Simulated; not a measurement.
## KAuI4O12: Au-197 nuclear quadrupole resonance

Cell: a computed structure from the Materials Project (it need not be an observed phase).

```
K Au I O
1.0
     6.86633   -2.84366    0.00000
     6.86633    2.84366    0.00000
    -2.77068    0.00000    8.05155
K Au I O
1 1 4 12
Direct
  0.01187 0.98813 0.00000
  0.20265 0.79735 0.50000
  0.65865 0.64153 0.34066
  0.35847 0.34135 0.65934
  0.63272 0.72929 0.83435
  0.27071 0.36728 0.16565
  0.81427 0.48585 0.52790
  0.51415 0.18573 0.47210
  0.60711 0.44068 0.19633
  0.55932 0.39289 0.80367
  0.31748 0.91606 0.40304
  0.08394 0.68252 0.59696
  0.66180 0.94245 0.80930
  0.05755 0.33820 0.19070
  0.52234 0.87286 0.03883
  0.12714 0.47765 0.96117
  0.28498 0.91974 0.73011
  0.08026 0.71502 0.26989
```

Sites (sets of like atoms) are named by element and the number of their first atom in this list.

All values are calculated (DFT, r2SCAN, plane waves and PAW, scalar-relativistic, 500 eV cutoff, Γ-centred 5×5×3 k-points, Fermi–Dirac smearing 0.02 eV), not measured.

Au-197: I = 3/2, Q = 547.0 mb (year-2017 value). Static lattice, zero field.

**Question.** Predict the zero-field Au-197 lines of each site.

**Answer.** For I = 3/2 there is one line, ν = (|C_Q|/2)(1 + η²/3)^½.

```json
{"site": "Au", "atoms": "2", "V_zz (10²¹ V/m²)": "7.59", "C_Q (MHz)": "100", "η": "0.28", "line frequencies (MHz)": "50.8"}
```

At this cell the principal stresses reach 5 GPa in size with r2SCAN, which can matter for small gradients. The largest force is 1.0 eV/Å, so the atoms aren't at the calculated equilibrium and relaxing them would move these values. Spin–orbit coupling is left out, which by the program's warning shifts gradients at and beside heavy atoms such as Au by some per cent, and by up to a factor of two. With these PAW files V_zz is typically within 2 to 3 % of all-electron values, but misses above 10 % occur on Au.

Run time: the run behind this (18 atoms in its input) took 4.9 min of wall time on one thread of Arm Neoverse V1. Command: `dft run input.yaml --threads 1 --pin off --max-ram 2560MiB --backend cpu --events-out ev --progress --plain --runs-dir out`. The host was shared with other jobs. The program was a development build.
